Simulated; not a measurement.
**K2AgSb, relaxation**

Run with:

```bash
dft run input.yaml --threads 2 --pin off --max-ram 3584MiB --backend cpu --events-out ev --progress --plain --runs-dir out
```

The input file (plane waves):

```yaml
crystal:
  lattice:
    - [5.289609, 4.200274, 0.0]
    - [5.289609, -4.200274, 0.0]
    - [0.0, 0.0, -6.363744]
  atoms:
    - { symbol: K, position: [0.6822, 0.9744, 0.76] }
    - { symbol: K, position: [0.3178, 0.0256, 0.26] }
    - { symbol: K, position: [0.9744, 0.6822, 0.24] }
    - { symbol: K, position: [0.0256, 0.3178, 0.74] }
    - { symbol: Ag, position: [0.5023, 0.5023, 0.0] }
    - { symbol: Ag, position: [0.4977, 0.4977, 0.5] }
    - { symbol: Sb, position: [0.237, 0.763, 0.75] }
    - { symbol: Sb, position: [0.763, 0.237, 0.25] }
  symmetry: { tolerance: 0.0003 }
kpoints:
  mp_grid: { grid: [4, 4, 4], shift: [0, 0, 0] }
magnetization:
  spin_polarized: false
scf:
  occupations: { method: fermi_dirac }
  lower_state_search: "off"
hamiltonian:
  pseudopotentials: { kind: paw }
  xc: lda
basis:
  ecutwfc: 420
  fft_grid_basis: typed
relax:
  max_steps: 40
  cell: { p_target: 5.0 }
output:
  forces: true
  stress: true
  eigenvalues: true
  bader: true
  populations: true
  elf: true
  write_potential: true
  volumetric_format: npy
  dos:
    e_range: [-12, 8]
    de: 0.05
    projected: { site_lists: { Ag: [Ag], K: [K], Sb: [Sb] } }
checkpoint:
  read: saved_state
```

Origin of the cell: a database entry, scaled a little.

The smearing width isn't typed, so it takes its default of 0.1 eV.

The saved state is a converged single point of the same cell.

Steps («new basis» is an SCF on plane waves selected anew at the same cell):

| step | ΔH (meV/atom) | max force component (eV/Å) | P (GPa) | volume (Å³) | SCF iterations | step was |
| --- | --- | --- | --- | --- | --- | --- |
| 1 | 0.0 | 0.462 | -2.65 | 282.78 | 6 | accepted |
| 2 | -182.7 | 0.516 | 0.94 | 244.67 | 7 | accepted |
| 3 | -246.9 | 0.206 | 5.49 | 211.50 | 7 | accepted |
| 4 | -249.7 | 0.127 | 5.04 | 213.80 | 6 | accepted |
| 5 | -250.3 | 0.008 | 4.96 | 213.84 | 5 | accepted |
| 6 | -250.3 | 0.008 | 5.06 | 213.39 | 6 | accepted |
| 7 | -250.3 | 0.001 | 4.99 | 213.65 | 5 | accepted |
| 8 | -249.8 | 0.001 | 4.98 | 213.65 | 6 | new basis |

Before:

Space group C222_1 (No. 20); the run's cell has a = 6.754 Å, b = 6.754 Å, c = 6.364 Å, α = 90.00°, β = 90.00°, γ = 76.90°. Shortest distances: Ag–Sb 2.72 Å, Ag–Ag 3.18 Å.

The relaxed structure.

Space group Cmcm (No. 63); the run's cell has a = 6.181 Å, b = 6.181 Å, c = 5.725 Å, α = 90.00°, β = 90.00°, γ = 77.58°. Shortest distances: Ag–Sb 2.61 Å, Ag–Ag 2.86 Å, K–Sb 3.29 Å, K–K 3.40 Å, Ag–K 3.52 Å.

```yaml
crystal:
  lattice:
    - [4.81795, 3.87266, 0.00000]
    - [4.81795, -3.87266, 0.00000]
    - [0.00000, 0.00000, -5.72523]
  atoms:
    - { symbol: K, position: [0.67543, 0.97197, 0.75000] }
    - { symbol: K, position: [0.32457, 0.02803, 0.25000] }
    - { symbol: K, position: [0.97197, 0.67543, 0.25000] }
    - { symbol: K, position: [0.02803, 0.32457, 0.75000] }
    - { symbol: Ag, position: [0.50000, 0.50000, 0.00000] }
    - { symbol: Ag, position: [0.50000, 0.50000, 0.50000] }
    - { symbol: Sb, position: [0.21750, 0.78250, 0.75000] }
    - { symbol: Sb, position: [0.78250, 0.21750, 0.25000] }
```

```yaml
Enthalpy_lowered_by: 249.8 meV/atom
Volume_change: -24.45 %
Final_pressure: 4.98 GPa
Relaxation_steps_listed: 8
Gap_on_the_mesh: 1.00 eV
```

Caveats: no spin-orbit coupling, though heavy elements are present; the relaxation held the start's symmetry, so the end may be a saddle point.

It ran for 2.5 min on 2 threads of Arm Neoverse V2, with other jobs on the host, peak memory 0.66 GiB, from a saved density.
